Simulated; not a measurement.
# Point defect: In on an As site in InGaAs2

Method: DFT PBE, scalar-relativistic, plane waves, PAW. Settings: 420 eV cutoff, 3×3×3 k-mesh, Gaussian smearing of 0.10 eV, no spin polarisation.

Host crystal, relaxed:

```
In Ga As
1.0
     4.20908    0.00000    0.00000
     0.00000    4.20908    0.00000
     0.00000    0.00000    5.99974
In Ga As
1 1 2
Direct
  0.00000 0.00000 0.50000
  0.50000 0.50000 0.00000
  0.50000 0.00000 0.76927
  0.00000 0.50000 0.23073
```

Supercell of 32 atoms, rows in host cell vectors: 0 -2 1; -2 0 -1; 2 0 -1. Atoms relax at the host's cell, keeping the symmetry that the supercell leaves at the site. The cell is small, so energies carry finite-size errors of tenths of an eV. The host is a metal.

Defect: In on an As site, charge 0.

Command:

```bash
dft run input.yaml --threads 4 --pin off --max-ram 10240MiB --backend cpu --events-out ev --progress --plain --runs-dir out
```

The input:

```yaml
crystal:
  lattice:
    - [0.0, -8.4181630989, 5.9997409559]
    - [-8.4181630989, 0.0, -5.9997409559]
    - [8.4181630989, 0.0, -5.9997409559]
  atoms:
    - { symbol: In, position: [0.5, 0.0, 0.0] }
    - { symbol: In, position: [0.0, 0.25, 0.25] }
    - { symbol: In, position: [0.5, 0.25, 0.75] }
    - { symbol: In, position: [0.5, 0.75, 0.25] }
    - { symbol: In, position: [0.0, 0.0, 0.5] }
    - { symbol: In, position: [0.0, 0.5, 0.0] }
    - { symbol: In, position: [0.5, 0.5, 0.5] }
    - { symbol: In, position: [0.0, 0.75, 0.75] }
    - { symbol: Ga, position: [0.25, 0.75, 0.5] }
    - { symbol: Ga, position: [0.75, 0.0, 0.75] }
    - { symbol: Ga, position: [0.25, 0.0, 0.25] }
    - { symbol: Ga, position: [0.25, 0.5, 0.75] }
    - { symbol: Ga, position: [0.75, 0.75, 0.0] }
    - { symbol: Ga, position: [0.75, 0.25, 0.5] }
    - { symbol: Ga, position: [0.25, 0.25, 0.0] }
    - { symbol: Ga, position: [0.75, 0.5, 0.25] }
    - { symbol: In, position: [0.5, 0.9903642792, 0.7403642792] }
    - { symbol: As, position: [0.0, 0.2403642792, 0.9903642792] }
    - { symbol: As, position: [0.5, 0.2403642792, 0.4903642792] }
    - { symbol: As, position: [0.5, 0.7403642792, 0.9903642792] }
    - { symbol: As, position: [0.0, 0.9903642792, 0.2403642792] }
    - { symbol: As, position: [0.0, 0.4903642792, 0.7403642792] }
    - { symbol: As, position: [0.5, 0.4903642792, 0.2403642792] }
    - { symbol: As, position: [0.0, 0.7403642792, 0.4903642792] }
    - { symbol: As, position: [0.25, 0.2596357208, 0.7596357208] }
    - { symbol: As, position: [0.75, 0.5096357208, 0.0096357208] }
    - { symbol: As, position: [0.25, 0.5096357208, 0.5096357208] }
    - { symbol: As, position: [0.25, 0.0096357208, 0.0096357208] }
    - { symbol: As, position: [0.75, 0.2596357208, 0.2596357208] }
    - { symbol: As, position: [0.75, 0.7596357208, 0.7596357208] }
    - { symbol: As, position: [0.25, 0.7596357208, 0.2596357208] }
    - { symbol: As, position: [0.75, 0.0096357208, 0.5096357208] }
basis:
  ecutwfc: 420
  xc_grid: 2
kpoints:
  mp_grid: { grid: [3, 3, 3], shift: [0.0, 0.0, 0.0] }
hamiltonian:
  xc: pbe
scf:
  occupations: { method: gaussian, width: 0.1 }
output:
  forces: true
  stress: false
  eigenvalues: true
  write_density: true
  write_potential: true
  elf: true
  volumetric_format: npy
relax:
  adjacent_minimum: "off"
  f_tol: 0.025
  max_steps: 45
```

From the output:

```
Warning: RAYON_NUM_THREADS=4 ignored (pool sized by the plan → 4); use --threads N
Crystal: 32 atoms, lattice volume = 850.349 Å³
Basis set: ecut = 420 eV, 16585 PW (Γ), exchange–correlation on 144×144×144 points (8 copies of the dense FFT grid, shifted against one another)
Bands: 268, of which v1, the nominal top of the filled ones, is band 223 counted from 1 (222 counted from 0)
Symmetry: 4 space group operations
Space group: Fmm2 (ITA 42), of the structure as read, at distance tolerance 9.5e-5 Å
k-points: 8 of 27 (time reversal used)
relax step   1: F+E_penalty+E_count = -153493.29125329 eV  Δ(F+E_penalty+E_count) = +0.000e0 eV  max|allowed force component| = 8.050e-1 eV/Å  Δτ_max = 0.0000 Å
relax step   2: F+E_penalty+E_count = -153493.53349284 eV  Δ(F+E_penalty+E_count) = -2.422e-1 eV  max|allowed force component| = 2.822e-1 eV/Å  Δτ_max = 0.1929 Å
relax step   3: F+E_penalty+E_count = -153493.57935207 eV  Δ(F+E_penalty+E_count) = -4.586e-2 eV  max|allowed force component| = 2.074e-1 eV/Å  Δτ_max = 0.0926 Å
relax step   4: F+E_penalty+E_count = -153493.59108707 eV  Δ(F+E_penalty+E_count) = -1.173e-2 eV  max|allowed force component| = 9.975e-2 eV/Å  Δτ_max = 0.0443 Å
relax step   5: F+E_penalty+E_count = -153493.59526548 eV  Δ(F+E_penalty+E_count) = -4.178e-3 eV  max|allowed force component| = 2.623e-2 eV/Å  Δτ_max = 0.0470 Å
relax step   6: F+E_penalty+E_count = -153493.59558855 eV  Δ(F+E_penalty+E_count) = -3.231e-4 eV  max|allowed force component| = 9.055e-3 eV/Å  Δτ_max = 0.0102 Å
SCF converged after 7 iterations
Free energy (F): -153493.595589 eV
E sigma→0 (E₀):  -153493.582720 eV
Fermi energy:    7.551900 eV
```

The relaxation gained 0.30 eV in 6 steps. The run took 12 min on 4 threads of Arm Neoverse V2 (shared host), peak memory 4.7 GiB.